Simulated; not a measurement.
ZrO2:

```
CELL_PARAMETERS angstrom
5.26000 0.00000 0.00000
0.00000 5.06800 0.00000
0.00000 0.00000 5.07700
ATOMIC_POSITIONS crystal
Zr 0.53000 0.73300 0.25000
Zr 0.47000 0.26700 0.75000
Zr 0.03000 0.26700 0.25000
Zr 0.97000 0.73300 0.75000
O 0.72900 0.46300 0.50000
O 0.27100 0.53700 0.00000
O 0.22900 0.53700 0.50000
O 0.77100 0.46300 0.00000
O 0.86100 0.93200 0.39400
O 0.13900 0.06800 0.89400
O 0.36100 0.06800 0.39400
O 0.63900 0.93200 0.89400
```

Measurements of this composition are mostly on another form, of space group No. 14.

Program: an electronic-structure code. Alike in all runs: task band structure; potentials or basis built-in PAW; no spin polarisation; cell as given; k mesh 4 × 4 × 4; smearing fermi-dirac 0.05 eV.

Problem. Order these runs on this cell by their pressure, lowest first.
A. level BLYP; cutoff (eV) 420
B. level r2SCAN; cutoff (eV) 500
C. level revPBE; cutoff (eV) 420

Solution. B (2.5 GPa), C (9.5 GPa), A (12.9 GPa).

Caveats: the PAW data sets come from PBE, with cores solved anew for the run's functional, which leaves a small shift of forces and pressure.

Runs at the PBE level aren't shown here.

Wall time of the runs with 12 atoms in the input: BLYP band structure, 28 s; revPBE band structure, 43 s; r2SCAN band structure, 47 s. They ran on 4 threads of Arm Neoverse V2. Each time covers all that its run computed. The hosts were shared, and the program was a development build.
